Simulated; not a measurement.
**KTaF₆: do the settings matter for the field gradients?**

Cell: a Materials Project structure (computed, not necessarily an observed phase), taken as it stands.

```cif
data_KTaF6
_symmetry_space_group_name_H-M 'P-4c2'
_symmetry_Int_Tables_number 116
_cell_length_a 5.2887
_cell_length_b 5.2887
_cell_length_c 9.9723
_cell_angle_alpha 90.000
_cell_angle_beta 90.000
_cell_angle_gamma 90.000
loop_
_atom_site_label
_atom_site_type_symbol
_atom_site_symmetry_multiplicity
_atom_site_Wyckoff_symbol
_atom_site_fract_x
_atom_site_fract_y
_atom_site_fract_z
K K 2 c 0.0000 0.0000 0.0000
Ta Ta 2 b 0.5000 0.5000 0.2500
F5 F 4 e 0.2418 0.2418 0.2500
F9 F 8 j 0.3072 0.6724 0.1141
```

One atom of each set is listed.

Reference run. The numbers come from a DFT calculation (PBE, plane waves and PAW (field gradients read without the response of the frozen cores, which leaves them typically 4 to 6 % off), scalar-relativistic, 420 eV cutoff, Γ-centred 4×4×2 k-points, Fermi–Dirac smearing 0.02 eV).

(1) The input is changed as follows: `kpoints.mp_grid.grid`: [4, 4, 2] → [4, 3, 3]; `scf.max_iter`: not typed → 50. What happens to V_zz (10²¹ V/m²) and η?

Results:

(1) 

```
site  V_zz reference  η reference  V_zz changed  η changed
   K            0.43         0.00          0.43       0.00
  Ta           -1.68         0.29         -1.68       0.29
  F5            4.38         0.47          4.38       0.47
  F9            4.94         0.07          4.94       0.07
```

All printed values agree. SCF iterations: 7 and 7. New warnings: symmetry narrowed by mesh. The changed input holds a mesh that breaks the symmetry, which doesn't reach the result here.

On the reference run: Without spin–orbit coupling the gradients at and beside Ta can be off by some per cent, at some sites by more.

Timing: of two timed runs behind this (inputs of 16 atoms), the shorter took 16 s of wall time and the longer 18 s, on one thread of Intel Xeon Platinum 8488C (Sapphire Rapids). Launch command: `dft run input.yaml --threads 1 --pin off --max-ram 3072MiB --backend cpu --events-out ev --progress --plain --runs-dir out`. The hosts were shared, and the program was a development build.
